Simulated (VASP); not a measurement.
Set up this calculation in VASP 6.6.1, as the native input.

```
Task                   : relaxation of cell and atoms
Functional             : PBEsol
Potentials or basis    : VASP PAW PBE potentials, release 64 (Pb_d, Hf_pv, O)
Cutoff                 : 600 eV
k mesh                 : 6 × 6 × 6
Occupations            : gaussian, width 0.02 eV
Spin                   : no spin polarisation
Ladder                 : gaps
Further INCAR settings : ALGO = Normal; EDIFF = 1e-06; IBRION = 2; EDIFFG = -0.005; NSW = 60; ISIF = 3
```

The structure of HfPbO3 lies in POSCAR:

```
HfPbO3
1.0
    4.1554810000      0.0000000000      0.0000000000
    0.0000000000      4.1554810000      0.0000000000
    0.0000000000      0.0000000000      4.1554810000
Pb Hf O
1 1 3
Direct
    0.0000000000      0.0000000000      0.0000000000
    0.5000000000      0.5000000000      0.5000000000
    0.5000000000      0.5000000000      0.0000000000
    0.5000000000      0.0000000000      0.5000000000
    0.0000000000      0.5000000000      0.5000000000
```

The cell comes from a database or a generator and needn't be the stable form of this composition.

These files were run (other wordings do the same):

INCAR

```
SYSTEM = HfPbO3
PREC = Accurate ; ENCUT = 600
EDIFF = 1E-6 ; ISMEAR = 0
SIGMA = 0.02 ; LREAL = .FALSE.
LASPH = .TRUE. ; NELM = 100
ALGO = Normal ; ISIF = 3
LWAVE = .FALSE. ; LCHARG = .FALSE.
GGA = PS ; IBRION = 2
NSW = 60 ; EDIFFG = -0.005
KPAR = 2
```

KPOINTS

```
regular mesh
0
G
  6 6 6
  0 0 0
```

Potentials or basis: VASP PAW PBE potentials, release 64 (Pb_d, Hf_pv, O).

Launch:

```sh
$ cat potpaw_PBE.64/Pb_d/POTCAR potpaw_PBE.64/Hf_pv/POTCAR potpaw_PBE.64/O/POTCAR > POTCAR
$ mpirun -np 2 vasp_std > vasp.out
```

It gave:

- Relaxed volume: 13.85 Å³/atom
- Relaxed cell: a = 4.106 Å, b = 4.106 Å, c = 4.106 Å, α = 90.00°, β = 90.00°, γ = 90.00°
- Space group after relaxing (to 0.05 Å): Pm-3m (No. 221)
- Energy gained by relaxing: 9.8 meV/atom
- Ionic steps: 3
- Pressure after relaxing: 0.0 GPa
- Band gap on the k mesh: 2.39 eV, direct

Caveat: the PAW data sets were made with another functional, which shifts forces and pressure a little; spin-orbit coupling is left out, which as a rule narrows the gap of such compounds by several tenths of an eV.

Wall time 80 s on 2 MPI ranks on Intel(R) Xeon(R) Platinum 8259CL CPU @ 2.50GHz (Skylake/Cascade Lake), on a shared host, peak memory 0.24 GiB a rank.
